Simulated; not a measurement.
Level of theory: DFT PBE, scalar-relativistic, plane waves, PAW. Settings: cutoff 420 eV, Γ-centred meshes spaced at most about 0.3 Å⁻¹ (2π included), Gaussian smearing. No spin polarisation.

All energies are static (0 K, no zero-point motion).

Two relaxed structures of RbAlCl4:

A.

```
Rb Al Cl
1.0
     4.78052    0.00000    0.00000
     0.00000    4.78052    0.00000
     0.00000    0.00000    7.71215
Rb Al Cl
1 1 4
Direct
  0.50000 0.50000 0.50000
  0.00000 0.00000 0.00000
  0.50000 0.00000 0.00000
  0.00000 0.50000 0.00000
  0.00000 0.00000 0.29332
  0.00000 0.00000 0.70668
```

B.

```
Rb Al Cl
1.0
    11.48031    0.00000    0.00000
     0.00000    7.24383    0.00000
     0.00000    0.00000    9.48599
Rb Al Cl
4 4 16
Direct
  0.18210 0.25000 0.66220
  0.81790 0.75000 0.33780
  0.31790 0.75000 0.16220
  0.68210 0.25000 0.83780
  0.06341 0.25000 0.18996
  0.93659 0.75000 0.81004
  0.43659 0.75000 0.68996
  0.56341 0.25000 0.31004
  0.39312 0.25000 0.40440
  0.60688 0.75000 0.59560
  0.10688 0.75000 0.90440
  0.89312 0.25000 0.09560
  0.20155 0.25000 0.03638
  0.79845 0.75000 0.96362
  0.29845 0.75000 0.53638
  0.70155 0.25000 0.46362
  0.08110 0.00752 0.32244
  0.91890 0.99248 0.67756
  0.41890 0.99248 0.82244
  0.91890 0.50752 0.67756
  0.58110 0.00752 0.17755
  0.08110 0.49248 0.32244
  0.58110 0.49248 0.17755
  0.41890 0.50752 0.82244
```

Problem. Which would you expect to be lower, and how large is the difference?

Solution. B is lower, by 213 meV/atom. A has space group P4/mmm (No. 123), 29.4 Å³/atom and a gap of 2.58 eV on its mesh; B has space group Pnma (No. 62), 32.9 Å³/atom and a gap of 5.23 eV. Counting Cl atoms around Al and Rb (those within 1.25 times the shortest such distance or 1.15 times the sum of covalent radii; a plus sign parts nearer from farther groups), A has Rb 8+8, Al 6 and B has Rb 10, Al 4. The lower one is the more open, so pressure narrows the difference. Origin: A, invented; B, reached from a Materials Project cell.

Kohn–Sham gaps at this level usually fall short of measured ones. Cells relaxed within their symmetry can be saddle points.
